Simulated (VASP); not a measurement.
# TlBr (Fm-3m) in VASP: equation of state, part 2 of 2

VASP 6.6.1. Earlier steps stand in the parts before.

**3. Equation of state, PBE, 35.83 Å³/atom (volume scaled by 0.96)**

INCAR

```
SYSTEM = TlBr
PREC = Accurate
ENCUT = 520
EDIFF = 1E-7
ISMEAR = -1
SIGMA = 0.05
LREAL = .FALSE.
LASPH = .TRUE.
NELM = 80
ALGO = Normal
ISIF = 2
LWAVE = .FALSE.
LCHARG = .FALSE.
GGA = PE
NBANDS = 17
```

KPOINTS

```
Automatic mesh
0
G
  7 7 7
  0 0 0
```

POSCAR

```
TlBr
1.0
    0.0000000000      3.2968735000      3.2968735000
    3.2968735000      0.0000000000      3.2968735000
    3.2968735000      3.2968735000      0.0000000000
Tl Br
1 1
Direct
    0.0000000000      0.0000000000      0.0000000000
    0.5000000000      0.5000000000      0.5000000000
```

Potentials or basis: VASP PAW PBE potentials, release 64 (Tl_d, Br).

Started as:

```sh
$ cat potpaw_PBE.64/Tl_d/POTCAR potpaw_PBE.64/Br/POTCAR > POTCAR
$ mpirun -np 1 vasp_std > vasp.out
```

It took 16 s on 1 thread of Intel Xeon 6975P-C (Granite Rapids), shared host; peak memory 0.2 GiB.

The run converged. Its results:

```yaml
Free_energy: -5.6086 eV
Pressure: 1.6 GPa
Band_gap_on_the_k_mesh: 2.32 eV, direct
```

Caveat: spin-orbit coupling is left out, which as a rule narrows the gap of such compounds by several tenths of an eV; an odd mesh through Γ misses points on the zone boundary, where band edges often lie.

**4. Equation of state, PBE, 36.58 Å³/atom (volume scaled by 0.98)**

INCAR

```
SYSTEM = TlBr
PREC = Accurate
ENCUT = 520
EDIFF = 1E-7
ISMEAR = -1
SIGMA = 0.05
LREAL = .False.
LASPH = .True.
NELM = 80
ALGO = Normal
ISIF = 2
LWAVE = .False.
LCHARG = .False.
GGA = PE
NBANDS = 17
```

KPOINTS

```
regular mesh
0
Gamma
  7 7 7
  0 0 0
```

POSCAR

```
TlBr
1.0
    0.0000000000      3.3196112772      3.3196112772
    3.3196112772      0.0000000000      3.3196112772
    3.3196112772      3.3196112772      0.0000000000
Tl Br
1 1
Direct
    0.0000000000      0.0000000000      0.0000000000
    0.5000000000      0.5000000000      0.5000000000
```

Started as:

```sh
$ cat potpaw_PBE.64/Tl_d/POTCAR potpaw_PBE.64/Br/POTCAR > POTCAR
$ mpirun -np 1 vasp_std > vasp.out
```

Run time: 16 s. Hardware: 1 thread of Intel Xeon 6975P-C (Granite Rapids), shared host; peak memory 0.2 GiB.

The run converged. Its results:

```
Free energy            : -5.6213 eV
Pressure               : 1.1 GPa
Band gap on the k mesh : 2.38 eV, direct
```

Caveat: spin-orbit coupling is left out, which as a rule narrows the gap of such compounds by several tenths of an eV; an odd mesh through Γ misses points on the zone boundary, where band edges often lie.

**5. Equation of state, PBE, 38.07 Å³/atom (volume scaled by 1.02)**

INCAR

```
SYSTEM = TlBr
ALGO = Normal
EDIFF = 1E-7
ENCUT = 520
GGA = PE
ISIF = 2
ISMEAR = -1
LASPH = .True.
LCHARG = .False.
LREAL = .False.
LWAVE = .False.
NBANDS = 17
NELM = 80
PREC = Accurate
SIGMA = 0.05
```

KPOINTS

```
k-points
0
Gamma
  7 7 7
  0 0 0
```

POSCAR

```
TlBr
1.0
    0.0000000000      3.3641751354      3.3641751354
    3.3641751354      0.0000000000      3.3641751354
    3.3641751354      3.3641751354      0.0000000000
Tl Br
1 1
Direct
    0.0000000000      0.0000000000      0.0000000000
    0.5000000000      0.5000000000      0.5000000000
```

Potentials or basis: VASP PAW PBE potentials, release 64 (Tl_d, Br).

Started as:

```sh
$ cat potpaw_PBE.64/Tl_d/POTCAR potpaw_PBE.64/Br/POTCAR > POTCAR
$ mpirun -np 1 vasp_std > vasp.out
```

OUTCAR:

```text
SYSTEM = TlBr
   EDIFF = 1E-7
   ENCUT = 520
   GGA = PE
   ISIF = 2
   ISMEAR = -1
   LASPH = .True.
   LREAL = .False.
   NELM = 80
   PREC = Accurate

 ion  position               nearest neighbor table
   1  0.000  0.000  0.000-   2 3.36   2 3.36   2 3.36   2 3.36   2 3.36   2 3.36
   2  0.500  0.500  0.500-   1 3.36   1 3.36   1 3.36   1 3.36   1 3.36   1 3.36

  LATTYP: Found a face centered cubic cell.
 ALAT       =     6.7283502708

  Lattice vectors:

 A1 = (   0.0000000000,   3.3641751354,   3.3641751354)
 A2 = (   3.3641751354,   0.0000000000,   3.3641751354)
 A3 = (   3.3641751354,   3.3641751354,   0.0000000000)

Analysis of symmetry for initial positions (statically):
=====================================================================
 Subroutine PRICEL returns:
 Original cell was already a primitive cell.

 Routine SETGRP: Setting up the symmetry group for a
 face centered cubic supercell.

 Subroutine GETGRP returns: Found 48 space group operations
 (whereof 48 operations were pure point group operations)
 out of a pool of 48 trial point group operations.

The static configuration has the point symmetry O_h .
[... 153 lines left out ...]

  energy without entropy =       -5.63488754  energy(sigma->0) =       -5.63488754

 E-fermi :   2.0985     XC(G=0):  -7.9390

 val. band max:        1.0346069832   @ k =   0.4286   0.0000   0.0000
 cond. band min:       3.5261962605   @ k =   0.4286   0.0000   0.0000
 fundamental gap:      2.4915892773
 Fermi energy:         2.0984743423

 k-point     1 :       0.0000    0.0000    0.0000
  band No.  band energies     occupation
      1     -12.5322      2.00000
      2      -8.8302      2.00000
      3      -8.8302      2.00000
      4      -8.8302      2.00000
      5      -8.8205      2.00000
      6      -8.8205      2.00000
[... 377 lines left out ...]
      4      -8.8147      2.00000
      5      -8.7953      2.00000
      6      -8.7550      2.00000
[... 9 lines left out ...]
     16      12.9006      0.00000
     17      13.3475      0.00000

------------------------ aborting loop because EDIFF is reached ----------------------------------------

  FORCE on cell =-STRESS in cart. coord.  units (eV):
  Direction    XX          YY          ZZ          XY          YZ          ZX
  --------------------------------------------------------------------------------------
  -------------------------------------------------------------------------------------
  Total        0.1511643      0.1511643      0.1511643      0.0000000      0.0000000     -0.0000000
  in kB        3.1804894      3.1804894      3.1804894      0.0000000      0.0000000     -0.0000000
  external PRESSURE =       3.1804894 kB  Pullay stress =       0.0000000 kB

 VOLUME and BASIS-vectors are now :
 -----------------------------------------------------------------------------
  energy-cutoff  :      520.00
  volume of cell :       76.15
      direct lattice vectors                 reciprocal lattice vectors
     0.000000000  3.364175135  3.364175135    -0.148624843  0.148624843  0.148624843
     3.364175135  0.000000000  3.364175135     0.148624843 -0.148624843  0.148624843
     3.364175135  3.364175135  0.000000000     0.148624843  0.148624843 -0.148624843

 POSITION                                       TOTAL-FORCE (eV/Angst)
 -----------------------------------------------------------------------------------
      0.00000      0.00000      0.00000        -0.000000     -0.000000     -0.000000
      3.36418      3.36418      3.36418         0.000000      0.000000      0.000000
 -----------------------------------------------------------------------------------
    total drift:                                0.000000      0.000000      0.000000

  FREE ENERGIE OF THE ION-ELECTRON SYSTEM (eV)
  ---------------------------------------------------
  free  energy   TOTEN  =        -5.6348875413 eV

  energy  without entropy=       -5.6348875413  energy(sigma->0) =       -5.63488754
```

Wall time 17 s (1 thread of Intel Xeon 6975P-C (Granite Rapids), shared host); peak memory 0.2 GiB.

What came out:

```yaml
Free_energy: -5.6349 eV
Pressure: 0.3 GPa
Band_gap_on_the_k_mesh: 2.49 eV, direct
```

Caveat: spin-orbit coupling is left out, which as a rule narrows the gap of such compounds by several tenths of an eV; an odd mesh through Γ misses points on the zone boundary, where band edges often lie.

**6. Equation of state, PBE, 38.82 Å³/atom (volume scaled by 1.04)**

INCAR

```
SYSTEM = TlBr
  ALGO = Normal
  EDIFF = 1E-7
  ENCUT = 520
  GGA = PE
  ISIF = 2
  ISMEAR = -1
  LASPH = .TRUE.
  LCHARG = .FALSE.
  LREAL = .FALSE.
  LWAVE = .FALSE.
  NBANDS = 17
  NELM = 60
  PREC = Accurate
  SIGMA = 0.05
```

KPOINTS

```
k-points
0
G
  7 7 7
  0 0 0
```

POSCAR

```
TlBr
1.0
    0.0000000000      3.3860210406      3.3860210406
    3.3860210406      0.0000000000      3.3860210406
    3.3860210406      3.3860210406      0.0000000000
Tl Br
1 1
Direct
    0.0000000000      0.0000000000      0.0000000000
    0.5000000000      0.5000000000      0.5000000000
```

Potentials or basis: VASP PAW PBE potentials, release 64 (Tl_d, Br).

Started as:

```sh
$ cat potpaw_PBE.64/Tl_d/POTCAR potpaw_PBE.64/Br/POTCAR > POTCAR
$ mpirun -np 1 vasp_std > vasp.out
```

Wall time 17 s (1 thread of Intel Xeon 6975P-C (Granite Rapids), shared host); peak memory 0.2 GiB.

It converged, with:

- Free energy: -5.6366 eV
- Pressure: 0.0 GPa
- Band gap on the k mesh: 2.54 eV, direct

Caveat: spin-orbit coupling is left out, which as a rule narrows the gap of such compounds by several tenths of an eV; an odd mesh through Γ misses points on the zone boundary, where band edges often lie.

**7. Equation of state, PBE, 39.57 Å³/atom (volume scaled by 1.06)**

INCAR

```
PREC     = Accurate       # precision mode
ENCUT    = 520            # plane-wave cutoff, eV
EDIFF    = 1E-7           # SCF threshold, eV
ISMEAR   = -1             # smearing method
SIGMA    = 0.05           # smearing width, eV
LREAL    = F              # projectors in reciprocal space
LASPH    = T              # aspherical terms in the spheres
NELM     = 80             # most SCF steps
ALGO     = Normal         # electronic algorithm
ISIF     = 2              # what is computed and relaxed
LWAVE    = F              # write WAVECAR
LCHARG   = F              # write CHGCAR
GGA      = PE             # functional
NBANDS   = 17             # bands
```

KPOINTS

```
regular mesh
0
Gamma
  7 7 7
```

POSCAR

```
TlBr
1.0
    0.0000000000      3.4075886351      3.4075886351
    3.4075886351      0.0000000000      3.4075886351
    3.4075886351      3.4075886351      0.0000000000
Tl Br
1 1
Direct
    0.0000000000      0.0000000000      0.0000000000
    0.5000000000      0.5000000000      0.5000000000
```

Started as:

```sh
$ cat potpaw_PBE.64/Tl_d/POTCAR potpaw_PBE.64/Br/POTCAR > POTCAR
$ mpirun -np 1 vasp_std > vasp.out
```

It took 20 s on 1 thread of Intel Xeon 6975P-C (Granite Rapids), shared host; peak memory 0.2 GiB.

It converged, with:

* Free energy: -5.6354 eV
* Pressure: -0.3 GPa
* Band gap on the k mesh: 2.59 eV, direct

Caveat: spin-orbit coupling is left out, which as a rule narrows the gap of such compounds by several tenths of an eV; an odd mesh through Γ misses points on the zone boundary, where band edges often lie.

**8. Equation of state, PBE**

Potentials or basis: VASP PAW PBE potentials, release 64 (Tl_d, Br).

This step only gathers the single runs of the series.

What came out:

```yaml
Equilibrium_volume: 38.87 Å³/atom
Bulk_modulus: 16.1 GPa
Pressure_derivative_of_the_bulk_modulus: 4.9
```

Energy against volume, from the lowest point:
```csv
volume (Å³/atom),energy (meV/atom)
35.088,22.66
35.835,14.00
36.582,7.64
37.328,3.33
38.075,0.85
38.821,0.00
39.568,0.60
```

The run has no spin-orbit coupling, so splittings on Tl are missing.
